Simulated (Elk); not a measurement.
# MnSe under changes of volume

One of the cells (20.851 Å³/atom); the others are scaled copies at fixed shape and fractional positions:

```
Se Mn
1.0
     0.00000    2.75240    2.75240
     2.75240    0.00000    2.75240
     2.75240    2.75240    0.00000
Se Mn
1 1
Cartesian
  2.7524 2.7524 2.7524
  0.0000 0.0000 0.0000
```

The cell is a database's computed one.

```yaml
Program: Elk 11.2.3 (patched build)
Functional: PBE
Potentials_or_basis: APW+lo converged
rgkmax: 10
k_mesh: 8 × 8 × 8
Occupations: fermi-dirac, width 0.05 eV
Spin: collinear spin, ferromagnetic start
Seed_fields_in_the_spheres: "[0.0, 4.0] a.u."
```

| volume (Å³/atom) | energy over the lowest point (meV/atom) | moment (μB per cell) |
| --- | --- | --- |
| 19.216 | 1.75 | 4.64 |
| 19.625 | 0.00 | 4.66 |
| 20.034 | 2.01 | 4.68 |
| 20.851 | 15.51 | 4.74 |
| 21.260 | ? | ? |
| 21.669 | 36.99 | 4.82 |

**Question.** What does the run at 21.260 Å³/atom give?

**Answer.** Energy over the lowest point 25.48 meV/atom; moment 4.78 μB per cell.

Worked out: A Birch-Murnaghan fit of order 3 (a polynomial in V^(-2/3)) to the other rows has its minimum at 19.59 Å³/atom with B0 = V·E''(V) = 77 GPa (rough, since the energies scatter). It gives 25.48 meV/atom at 21.260 Å³/atom, against the run's 25.48. A parabola through the other rows of the moment, of slope 0.0972 μB per Å³/atom there, gives 4.78 μB, against the run's 4.78.

Energies are extrapolated to zero smearing.

Caveats: no other magnetic states were tried; a cell with one magnetic atom can't hold antiferromagnetic order, which such compounds often take.

Cost: 6 timed runs behind this (PBE equation of state; inputs of 2 atoms) took 56 to 60 s of wall time each (median 58 s), on 4 threads of Intel Xeon Platinum 8488C (Sapphire Rapids). Launch command: `OMP_NUM_THREADS=4 elk`. The hosts were shared with other jobs.
